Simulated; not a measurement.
All-electron card of NiCl$_{2}$

```
Ni Cl
1.0
     3.04036   -1.77176    0.00000
     3.04036    1.77176    0.00000
    -2.03642    0.00000    5.78186
Ni Cl
1 2
Direct
  0.00000 0.00000 0.00000
  0.25000 0.25000 0.75000
  0.75000 0.75000 0.25000
```

Atoms are numbered in the order listed.

The conventional cell has a = 6.081 Å, b = 3.544 Å, c = 6.130 Å, α = 90.00°, β = 109.40°, γ = 90.00°. Ni (atom 1) has 6 Cl at 2.49 to 2.50 Å as nearest neighbours. Cl (atom 2) has 3 Ni at 2.49 to 2.50 Å as nearest neighbours.

The cell comes from COD entry 5910127, which wasn't checked; take it as a given geometry.

Semilocal functionals without U often leave such compounds metallic or with too small a gap, and the real magnetic order may differ.

Other magnetic orders may lie lower; this is the state that the run reached.

Methods: DFT, PBE, all-electron LAPW, scalar-relativistic; DFT, PBE, PAW with the program's default frozen-core files, scalar-relativistic; DFT, PBE, all-electron PAW with datasets made for the crystal, scalar-relativistic.

For LAPW: a Γ-centred 12×12×7 k mesh, Fermi–Dirac smearing of 0.08 eV, basis error target 1 meV/atom, spin-polarised from start moments Ni1 1.5 μB. PAW takes a cutoff of 420 eV at this cell. The crystal-made all-electron datasets (AE datasets) take a cutoff of 260 eV at this cell. The runs share mesh, smearing and spin set-up. Values come from LAPW unless marked.

- Moment of the cell: 2.00 μB
- Volume per atom: 140.1 bohr³

(1) Contact hyperfine fields (crystal-made datasets): what does the calculation give?

(2) Give the computed value. Band gap.

(3) Give the computed value. Smallest direct gap on the path.

(4) Give the computed value. Largest force.

(5) Give the computed value. Bader charges (from the PAW run).

(6) Predict this quantity. Moments in the spheres.

(7) Predict this quantity. Stress xx, yy, zz (compression positive).

(8) Löwdin charges (with 0.16 e of the cell spilling out of the atomic basis, so their sizes and signs hang on that basis): what does the calculation give?

(9) Predict this quantity. Pressure at this cell.

Results:

(1) Ni1 -16.7, Cl2 6.6 T, core polarisation included, positive along the moment of the spin-up electrons.

(2) 1.13 eV.

(3) 1.31 eV.

(4) 1.173 eV/Å on Cl2.

(5) Ni1 +0.98, Cl2 -0.49 e.

(6) Ni1 1.51, Cl2 0.21 μB.

(7) -3.45, -3.96, -5.60 GPa.

(8) Ni1 0.96, Cl2 -0.40 e.

(9) -4.34 GPa.

Timing: 3 timed runs behind this (inputs of 3 atoms) took 1.9 to 4.9 min of wall time each, on one thread of Arm Neoverse V1. Launch command: `dft run input.yaml --threads 1 --pin off --max-ram 6144MiB --backend cpu --events-out ev --progress --plain --runs-dir out`. The hosts were shared with other jobs. The program was a development build.
